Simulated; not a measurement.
# LaSi3Rh (I4mm): relaxation of cell and atoms with PBEsol

Aim: the relaxation of cell and atoms of LaSi3Rh with PBEsol.

All numbers are computed with an electronic-structure code; they aren't measurements. Logs are shortened: lines on timing, memory, paths and dates and some standing lists are left out, and cuts for length are marked.

## Step 1: Starting point

It takes space group I4mm (No. 107, tetragonal). Conventional cell: a = 4.270 Å, b = 4.270 Å, c = 9.869 Å, α = 90.00°, β = 90.00°, γ = 90.00°. La (site symmetry 4mm) has 12 Si at 3.14 to 3.36 Å and 5 Rh at 3.38 to 3.40 Å as nearest neighbours. Around Rh (site symmetry 4mm) lie 5 Si at 2.38 to 2.39 Å. Si (site symmetry 2mm) has 2 Rh at 2.38 Å and 2 Si at 2.60 Å as nearest neighbours. Si (site symmetry 4mm) is surrounded by 1 Rh at 2.39 Å and 4 Si at 2.60 Å.

The cell is a database's computed one.

## Step 2: Relaxation of cell and atoms, PBEsol

File input.yaml:

```yaml
crystal:
  lattice:
    - [-2.13486789, 2.13486789, 4.93463177]
    - [2.13486789, -2.13486789, 4.93463177]
    - [2.13486789, 2.13486789, -4.93463177]
  atoms:
    - { symbol: La, position: [0.99949889, 0.99949889, 0.0] }
    - { symbol: Rh, position: [0.65453058, 0.65453058, 0.0] }
    - { symbol: Si, position: [0.76201892, 0.26201892, 0.5] }
    - { symbol: Si, position: [0.26201892, 0.76201892, 0.5] }
    - { symbol: Si, position: [0.41193168, 0.41193168, 0.0] }
hamiltonian:
  xc: pbesol
  pseudopotentials: { kind: paw }
kpoints:
  mp_grid: { grid: [9, 9, 9] }
scf:
  occupations: { method: fermi_dirac, width: 0.05 }
output:
  forces: true
  stress: true
  eigenvalues: true
relax:
  f_tol: 0.01
  max_steps: 40
  cell: { stress_tol: 0.05 }
```

Potentials or basis: built-in PAW.

Run with:

```bash
$ dft run input.yaml --threads 2 --pin off --max-ram 5632MiB --backend cpu --events-out ev --progress --plain --runs-dir out
```

The program printed:

```text
Warning: RAYON_NUM_THREADS=2 ignored (pool sized by the plan → 2); use --threads N
Engine: dft, x86_64-unknown-linux-gnu
Pseudopotentials: kind: paw
Pseudopotential: La, paw, valence charge 11, recommended cutoff 420 eV (normal), La.paw
Pseudopotential: Rh, paw, valence charge 17, recommended cutoff 420 eV (normal), Rh.paw
Pseudopotential: Si, paw, valence charge 4, recommended cutoff 420 eV (normal), Si.paw
Functional definition: PBEsol
  exchange = pbesol_x
  correlation = pbesol_c
Crystal: 5 atoms, lattice volume = 89.962 Å³
Basis set: ecut = 420 eV, 1753 PW (Γ), exchange–correlation on 80×80×80 points (8 copies of the dense FFT grid, shifted against one another)
Bands: 25, of which v1, the nominal top of the filled ones, is band 20 counted from 1 (19 counted from 0)
Symmetry: 8 space group operations
Space group: I4mm (ITA 107), of the structure as read, at distance tolerance 4.5e-5 Å
k-points: 75 of 729 (time reversal used)
Non-local potential: La, projectors of the file, l = 0: 3, l = 1: 2, l = 2: 2, l = 3: 3
Non-local potential: Rh, projectors of the file, l = 0: 3, l = 1: 2, l = 2: 2, l = 3: 1
Non-local potential: Si, projectors of the file, l = 0: 2, l = 1: 2, l = 2: 2
PAW form: soft (Blöchl's): semilocal exchange-correlation on the pseudo side does not see the compensation charge
PAW frozen core: La, regenerated for the run's functional, and the local potential with it (the file was generated under x = pbe(κ = 0.804, μ = 0.2195149727645171), c = pbe(β = 0.06672455060314922))
PAW frozen core: Rh, regenerated for the run's functional, and the local potential with it (the file was generated under x = pbe(κ = 0.804, μ = 0.2195149727645171), c = pbe(β = 0.06672455060314922))
PAW frozen core: Si, regenerated for the run's functional, and the local potential with it (the file was generated under x = pbe(κ = 0.804, μ = 0.2195149727645171), c = pbe(β = 0.06672455060314922))
PAW one-centre angular grid: La, 590 points (default); XC on 64 Gauss nodes
PAW one-centre angular grid: Rh, 590 points (default); XC on 64 Gauss nodes
PAW one-centre angular grid: Si, 110 points (default); XC on 64 Gauss nodes
Initial density: superposition of atomic densities (neutral atoms: chi_scale 0, normalization atom), corrected by the library's trained network
Initial wavefunctions: pseudopotential atomic-orbital guess
Functional: x = pbesol(κ = 0.804, μ = 0.12345679012345678), c = pbesol(β = 0.046)
SCF iter   1: F=—  HF=-14369.054927 eV  |F-HF|=—  |Δ(HF+E_count)|=         —  Δρ=5.97e-3  dr2=4.47e-2  ethr=1.77e-3  ⟨swp⟩=5.9  Hψ=8737  notcnv=0
preconditioner: auto → Kerker (q_TF=auto, 2.384 Å⁻¹)  [metal: Δε(μ)=0.027 eV  Ē_g=8.295 eV  σ=0.050 eV  W_gap=0.14  n_scr=14 (ndim 8)  ℏωp=21.4 eV  f_vac=0.000  D(μ)=1.85/eV (n_scr^D=10)]
SCF iter   2: F=—  HF=-14369.049597 eV  |F-HF|=—  |Δ(HF+E_count)|=   5.33e-3  Δρ=2.78e-3  dr2=1.13e-2  ethr=1.12e-4  ⟨swp⟩=2.9  Hψ=3611  notcnv=0  defer=9
SCF iter   3: F=—  HF=-14369.048352 eV  |F-HF|=—  |Δ(HF+E_count)|=   1.24e-3  Δρ=1.54e-3  dr2=3.41e-3  ethr=2.83e-5  ⟨swp⟩=2.5  Hψ=2759  notcnv=0  defer=9
SCF iter   4: F=—  HF=-14369.047807 eV  |F-HF|=—  |Δ(HF+E_count)|=   5.45e-4  Δρ=6.86e-4  dr2=7.85e-4  ethr=8.52e-6  ⟨swp⟩=2.2  Hψ=2576  notcnv=0  defer=9
SCF iter   5: F=—  HF=-14369.047654 eV  |F-HF|=—  |Δ(HF+E_count)|=   1.53e-4  Δρ=1.52e-4  dr2=4.58e-5  ethr=1.96e-6  ⟨swp⟩=2.3  Hψ=2627  notcnv=0  defer=9
SCF iter   6: F=—  HF=-14369.047649 eV  |F-HF|=—  |Δ(HF+E_count)|=   5.55e-6  Δρ=2.26e-5  dr2=9.58e-7  ethr=1.14e-7  ⟨swp⟩=2.0  Hψ=2781  notcnv=0  defer=9
SCF iter   7: F=-14369.047648 eV  HF=-14369.047648 eV  |F-HF|=1.02e-8  |Δ(HF+E_count)|=   1.73e-7  Δρ=4.41e-6  dr2=2.16e-8  ethr=2.50e-10  ⟨swp⟩=6.0  Hψ=10041  notcnv=0
SCF 1 converged in 7 iterations: F = -14369.047648 eV  dr2 = 2.16e-8
relax step   1: F+E_penalty+E_count = -14369.04764844 eV  Δ(F+E_penalty+E_count) = +0.000e0 eV  max|allowed force component| = 1.063e-1 eV/Å  Δτ_max = 0.0000 Å  P = -2.754 GPa  Ω = 89.962 Å³  (7 SCF iters, dr2 threshold 1.00e-7 eV, accepted)
Crystal: 5 atoms, lattice volume = 87.529 Å³
Basis set: ecut = 420 eV, 1685 PW (Γ), exchange–correlation on 80×80×80 points (8 copies of the dense FFT grid, shifted against one another)
Initial density: handed on by an earlier stage of this run
Initial wavefunctions: those handed on with the density
iter 1 solved again at ethr=1.15e-4 eV; its pass at ethr=3.10e-3 eV (dr2=4.61e-2 eV) is discarded
SCF iter   1: F=—  HF=-14369.070692 eV  |F-HF|=—  |Δ(HF+E_count)|=         —  Δρ=5.02e-3  dr2=4.45e-2  ethr=1.15e-4  ⟨swp⟩=1.1  Hψ=12146  notcnv=0
preconditioner: auto → Kerker (q_TF=auto, 2.394 Å⁻¹)  [metal: Δε(μ)=0.043 eV  Ē_g=8.412 eV  σ=0.050 eV  W_gap=0.21  n_scr=14 (ndim 8)  ℏωp=21.7 eV  f_vac=0.000  D(μ)=1.81/eV (n_scr^D=10)]
SCF iter   2: F=—  HF=-14369.065168 eV  |F-HF|=—  |Δ(HF+E_count)|=   5.52e-3  Δρ=2.61e-3  dr2=6.13e-3  ethr=1.11e-4  ⟨swp⟩=2.4  Hψ=2960  notcnv=0
SCF iter   3: F=—  HF=-14369.064442 eV  |F-HF|=—  |Δ(HF+E_count)|=   7.27e-4  Δρ=8.46e-4  dr2=8.89e-4  ethr=1.53e-5  ⟨swp⟩=2.0  Hψ=2441  notcnv=0
SCF iter   4: F=—  HF=-14369.064231 eV  |F-HF|=—  |Δ(HF+E_count)|=   2.11e-4  Δρ=1.58e-4  dr2=3.91e-5  ethr=2.22e-6  ⟨swp⟩=2.2  Hψ=3299  notcnv=0
SCF iter   5: F=—  HF=-14369.064225 eV  |F-HF|=—  |Δ(HF+E_count)|=   5.18e-6  Δρ=3.83e-5  dr2=1.64e-6  ethr=9.77e-8  ⟨swp⟩=2.1  Hψ=2552  notcnv=0
SCF iter   6: F=-14369.064225 eV  HF=-14369.064225 eV  |F-HF|=1.11e-7  |Δ(HF+E_count)|=   2.24e-7  Δρ=1.12e-5  dr2=1.59e-7  ethr=1.25e-9  ⟨swp⟩=7.2  Hψ=9182  notcnv=0
SCF 2 converged in 6 iterations: F = -14369.064225 eV  dr2 = 1.59e-7
relax step   2: F+E_penalty+E_count = -14369.06422505 eV  Δ(F+E_penalty+E_count) = -1.658e-2 eV  max|allowed force component| = 2.384e-2 eV/Å  Δτ_max = 0.0070 Å  P = +0.719 GPa  Ω = 87.529 Å³  energy of the carried Pulay correction = +5.387e-4 eV  (6 SCF iters, dr2 threshold 5.00e-7 eV, accepted)
Crystal: 5 atoms, lattice volume = 88.030 Å³
Basis set: ecut = 420 eV, 1713 PW (Γ), exchange–correlation on 80×80×80 points (8 copies of the dense FFT grid, shifted against one another)
iter 1 solved again at ethr=4.19e-6 eV; its pass at ethr=3.10e-3 eV (dr2=1.67e-3 eV) is discarded
SCF iter   1: F=—  HF=-14369.065523 eV  |F-HF|=—  |Δ(HF+E_count)|=         —  Δρ=1.04e-3  dr2=1.92e-3  ethr=4.19e-6  ⟨swp⟩=2.4  Hψ=11938  notcnv=0
preconditioner: auto → Kerker (q_TF=auto, 2.392 Å⁻¹)  [metal: Δε(μ)=0.034 eV  Ē_g=8.428 eV  σ=0.050 eV  W_gap=0.17  n_scr=14 (ndim 8)  ℏωp=21.7 eV  f_vac=0.000  D(μ)=1.83/eV (n_scr^D=10)]
SCF iter   2: F=—  HF=-14369.065282 eV  |F-HF|=—  |Δ(HF+E_count)|=   2.42e-4  Δρ=5.69e-4  dr2=3.07e-4  ethr=4.19e-6  ⟨swp⟩=2.0  Hψ=2547  notcnv=0
SCF iter   3: F=—  HF=-14369.065257 eV  |F-HF|=—  |Δ(HF+E_count)|=   2.51e-5  Δρ=2.02e-4  dr2=6.25e-5  ethr=7.67e-7  ⟨swp⟩=2.2  Hψ=2614  notcnv=0
SCF iter   4: F=—  HF=-14369.065240 eV  |F-HF|=—  |Δ(HF+E_count)|=   1.65e-5  Δρ=4.05e-5  dr2=2.48e-6  ethr=1.56e-7  ⟨swp⟩=2.2  Hψ=2787  notcnv=0
SCF iter   5: F=-14369.065239 eV  HF=-14369.065239 eV  |F-HF|=3.33e-7  |Δ(HF+E_count)|=   6.92e-7  Δρ=2.04e-5  dr2=4.10e-7  ethr=1.25e-9  ⟨swp⟩=7.4  Hψ=9853  notcnv=0
SCF 3 converged in 5 iterations: F = -14369.065239 eV  dr2 = 4.10e-7
relax step   3: F+E_penalty+E_count = -14369.06523907 eV  Δ(F+E_penalty+E_count) = -1.014e-3 eV  max|allowed force component| = 9.844e-3 eV/Å  Δτ_max = 0.0026 Å  P = -0.020 GPa  Ω = 88.030 Å³  energy of the carried Pulay correction = +4.265e-4 eV  (5 SCF iters, dr2 threshold 5.00e-7 eV, accepted)
Initial wavefunctions: pseudopotential atomic-orbital guess (no wavefunctions were taken with the density)
iter 1 solved again at ethr=6.07e-7 eV; its pass at ethr=3.10e-3 eV (dr2=2.43e-4 eV) is discarded
SCF iter   1: F=—  HF=-14369.064816 eV  |F-HF|=—  |Δ(HF+E_count)|=         —  Δρ=3.43e-5  dr2=5.77e-7  ethr=6.07e-7  ⟨swp⟩=3.1  Hψ=14040  notcnv=0
preconditioner: auto → Kerker (q_TF=auto, 2.392 Å⁻¹)  [metal: Δε(μ)=0.038 eV  Ē_g=8.421 eV  σ=0.050 eV  W_gap=0.18  n_scr=14 (ndim 8)  ℏωp=21.7 eV  f_vac=0.000  D(μ)=1.83/eV (n_scr^D=10)]
SCF iter   2: F=—  HF=-14369.064830 eV  |F-HF|=—  |Δ(HF+E_count)|=   1.39e-5  Δρ=1.57e-5  dr2=1.45e-7  ethr=1.44e-9  ⟨swp⟩=2.1  Hψ=3378  notcnv=0
SCF iter   3: F=—  HF=-14369.064830 eV  |F-HF|=—  |Δ(HF+E_count)|=  9.33e-10  Δρ=9.10e-6  dr2=2.50e-8  ethr=3.64e-10  ⟨swp⟩=2.0  Hψ=2388  notcnv=0
SCF iter   4: F=—  HF=-14369.064830 eV  |F-HF|=—  |Δ(HF+E_count)|=   5.64e-9  Δρ=1.32e-6  dr2=2.33e-9  ethr=6.26e-11  ⟨swp⟩=3.0  Hψ=3373  notcnv=0
SCF iter   5: F=—  HF=-14369.064830 eV  |F-HF|=—  |Δ(HF+E_count)|=  3.86e-10  Δρ=3.43e-7  dr2=6.09e-11  ethr=5.84e-12  ⟨swp⟩=2.9  Hψ=3075  notcnv=0
SCF iter   6: F=-14369.064830 eV  HF=-14369.064830 eV  |F-HF|=3.64e-12  |Δ(HF+E_count)|=  1.82e-12  Δρ=9.82e-8  dr2=4.73e-12  ethr=1.00e-12  ⟨swp⟩=5.7  Hψ=7588  notcnv=0
SCF 4 converged in 6 iterations: F = -14369.064830 eV  dr2 = 4.73e-12
relax step   4: F+E_penalty+E_count = -14369.06483010 eV  Δ(F+E_penalty+E_count) = +4.090e-4 eV  max|allowed force component| = 9.689e-3 eV/Å  Δτ_max = 0.0000 Å  P = -0.023 GPa  Ω = 88.030 Å³  stress off target by 3.16e-2 GPa  SCF on the basis re-selected at this cell (its energy is not comparable with the rows above)  (6 SCF iters)
basis re-selected at this cell: Δ(F+E_penalty+E_count) = +4.090e-4 eV, ΔP = -0.003 GPa vs the last step (what re-selecting the basis moved, of the pressure what is left beyond the Pulay correction that the steps carried, after the strain that the cell walked since its last selection, with what the two solves' SCF thresholds leave and, on support functions, any second-order correction that the steps lacked; it is no measure of the basis error at this ecutwfc). This SCF's stress stands 3.16e-2 GPa from its target on what of the cell is left free (relax.cell.stress_tol is 5.00e-2 GPa) and its largest allowed force component is 9.69e-3 eV/Å (relax.f_tol is 1.00e-2 eV/Å): within both
SCF converged after 6 iterations
Free energy (F): -14369.064830 eV
Harris-Foulkes:  -14369.064830 eV  (|F-HF|=3.64e-12)
Internal energy: -14369.049862 eV  (E = F + TS)
E sigma→0 (E₀):  -14369.057346 eV
Entropy (-TS):   -0.014968 eV (-2.994 meV/atom)
Fermi energy:    13.193977 eV
--- Per-component energies (eV) ---
  E_band       = -174.060905
  E_kinetic    = 895.334803
  E_local      = -3043.116714  (includes V_loc(G=0)·N_el)
  E_nonlocal   = 529.390767
  E_hartree    = 1180.897549
  E_xc         = -528.608779
  E_vxc        = -573.070663  (∫ρ·V_xc dr)
  E_paw        = -10349.339276  (= ΣΔE_a)
  E_vpaw       = -344.395004  (= ΣTr[D̂ρ^β])
  E_aug_tail   = 0.000881  (compensation charges beyond the density's cutoff)
  E_ewald      = -3054.149483
  E_core_change = 0.540391  (= ΣΔE_core)
  E_smearing   = -0.014968  (= −TS)
  E_closure    = 0.000000  (closes the sum)
  Σ components = -14369.064830   (vs F -14369.064830, Δ=0.00e0)
--- Forces (eV/Å), atoms counted from 1 ---
  atom   1  La    -0.00000000     0.00000000     0.00968896
  atom   2  Rh    -0.00000000     0.00000000    -0.00620100
  atom   3  Si     0.00000000     0.00000000    -0.00478013
  atom   4  Si    -0.00000000     0.00000000    -0.00478013
  atom   5  Si     0.00000000    -0.00000000     0.00607392
  max |Σ_I F_I| component: 1.62e-6 eV/Å
--- Stress (GPa, compression-positive) ---
       -0.031584       0.000000       0.000000
        0.000000      -0.031584      -0.000000
        0.000000       0.000000      -0.007211
  P = ⅓ Tr σ = -0.0235 GPa (-0.235 kbar)
--- Band table (eV; the first three rows and the last of 75) ---
  k-point 0: bands = ["-65.4717", "-33.4404", "-33.4404", "-33.4283", "-19.0187", "-3.0241", "-2.7395", "-2.7395", "1.5397", "6.6972", "6.8136", "8.1365", "8.1365", "9.5975", "9.8773", "10.1340", "10.5672", "11.4284", "11.4284", "13.4576", "13.4576", "14.4199", "14.6471", "15.3743", "15.5161"]
  k-point 1: bands = ["-65.4716", "-33.4407", "-33.4407", "-33.4282", "-19.0139", "-3.0135", "-2.8056", "-2.7785", "1.7863", "6.3533", "6.6785", "7.9313", "8.3461", "9.8557", "10.0395", "10.3214", "10.4112", "11.5952", "11.6890", "12.3593", "13.1173", "14.5634", "15.0228", "15.4649", "15.4733"]
  k-point 2: bands = ["-65.4716", "-33.4414", "-33.4414", "-33.4279", "-19.0022", "-3.0016", "-2.9229", "-2.8754", "2.4217", "5.6272", "6.4553", "7.9471", "8.7444", "9.5031", "9.8237", "10.2892", "10.7694", "11.1737", "11.7977", "12.1612", "13.3821", "14.8586", "15.3644", "15.4442", "15.4720"]
  k-point 74: bands = ["-65.4716", "-33.4407", "-33.4404", "-33.4283", "-19.0137", "-3.2142", "-2.8023", "-2.7419", "2.5763", "5.5395", "6.3771", "8.4580", "8.6098", "8.7857", "10.1017", "10.2938", "10.6393", "11.2121", "13.1685", "13.8155", "14.0939", "14.6760", "14.8103", "15.1186", "15.3480"]
--- Relaxed structure (3 steps of the walk, 3 accepted, 1 SCFs on fresh bases) ---
  F+E_penalty+E_count = -14369.06483010 eV   max|allowed force component| = 9.689e-3 eV/Å   (the final SCF, on the basis selected at the relaxed cell)
  cell:  # Å, volume = 88.0301 Å³
    - [-2.1199019795843874, 2.1199019795843874, 4.897107072680387]
    - [2.1199019795843874, -2.1199019795843874, 4.897107072680387]
    - [2.1199019795843874, 2.1199019795843874, -4.897107072680387]
  atoms:
    - { symbol: La, position: [0.9997743638833021, 0.9997743638833021, 1.086193494906229e-34] }
    - { symbol: Rh, position: [0.654091012105739, 0.654091012105739, 1.4525951127742546e-34] }
    - { symbol: Si, position: [0.7620265932945984, 0.2620265932945982, 0.5000000000000001] }
    - { symbol: Si, position: [0.2620265932945982, 0.7620265932945984, 0.5000000000000001] }
    - { symbol: Si, position: [0.4120804274217629, 0.4120804274217629, 2.6900829437682315e-34] }
```

Run time: 21 s. Hardware: 2 threads of Intel Xeon 6975P-C (Granite Rapids), shared host; peak memory 0.54 GiB.

What came out:

| Property | Result |
| --- | --- |
| Free energy | -14369.0648 eV |
| Relaxed volume | 17.61 Å³/atom |
| Relaxed cell | a = 5.742 Å, b = 5.742 Å, c = 5.742 Å, α = 136.67°, β = 136.67°, γ = 62.95° |
| Space group after relaxing (to 0.05 Å) | I4mm (No. 107) |
| Energy gained by relaxing | 3.4 meV/atom |
| Ionic steps | 4 |
| Pressure after relaxing | 0.0 GPa |
| Largest force after relaxing | 0.010 eV/Å |
| Band gap on the k mesh | none (metal or under the smearing width) |

Forces on the atoms (eV/Å):
```
La   0.000  0.000  0.010
Rh   0.000  0.000 -0.006
Si   0.000  0.000 -0.005
Si   0.000  0.000 -0.005
Si   0.000  0.000  0.006
```

Step by step:
```tsv
step	energy change (eV)	largest force (eV/Å)	volume (Å³)
1	0.0000	0.1063	89.96
2	-0.0166	0.0238	87.53
3	-0.0176	0.0099	88.03
4	-0.0172	0.0097	88.03
```

Final structure:
```xyz
5
Lattice="-2.1199 2.1199 4.8971 2.1199 -2.1199 4.8971 2.1199 2.1199 -4.8971" Properties=species:S:1:pos:R:3 pbc="T T T"
La    0.0000    0.0000    9.7920
Rh    0.0000    0.0000    6.4063
Si    0.0000    2.1199    2.5663
Si    2.1199    0.0000    2.5663
Si    0.0000    0.0000    4.0360
```

Caveat: the plane-wave basis is chosen anew once the cell has moved, so the energies of steps on either side of that aren't comparable; the PAW data sets come from PBE, with cores solved anew for the run's functional, which leaves a small shift of forces and pressure.
